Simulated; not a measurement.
Crystal: Eu.

```
CELL_PARAMETERS angstrom
-2.30300 2.30300 2.30300
2.30300 -2.30300 2.30300
2.30300 2.30300 -2.30300
ATOMIC_POSITIONS crystal
Eu 0.00000 0.00000 0.00000
```

Base run:

- Program: an electronic-structure code
- Functional: LDA
- Potentials or basis: all-electron LAPW, scalar-relativistic
- Cutoff: 158 eV (chosen from the basis error)
- Basis error allowed: 0.001 eV/atom
- k mesh: 8 × 8 × 8
- Occupations: fermi-dirac, width 0.05 eV
- Spin: collinear spin, ferromagnetic start
- Starting moments: [7.0] μB

Its results: pressure -3.5 GPa; net moment 7.29 μB per cell; site moments Eu +7.15 μB.

Q: The run is repeated on the same cell with these changes: functional from LDA to r2SCAN. What comes out?

A: Pressure -1.1 GPa; net moment 7.75 μB per cell; site moments Eu +7.43 μB.

Caveats: an open f shell can end in a state above the lowest.

Wall time of the runs: LDA band structure, 3 s; r2SCAN band structure, 8.5 s. They ran on 2 threads of AMD EPYC 9R45 (Zen 5). The times give a sense of scale, and aren't a controlled comparison. The hosts were shared with other jobs. The program was a development build.
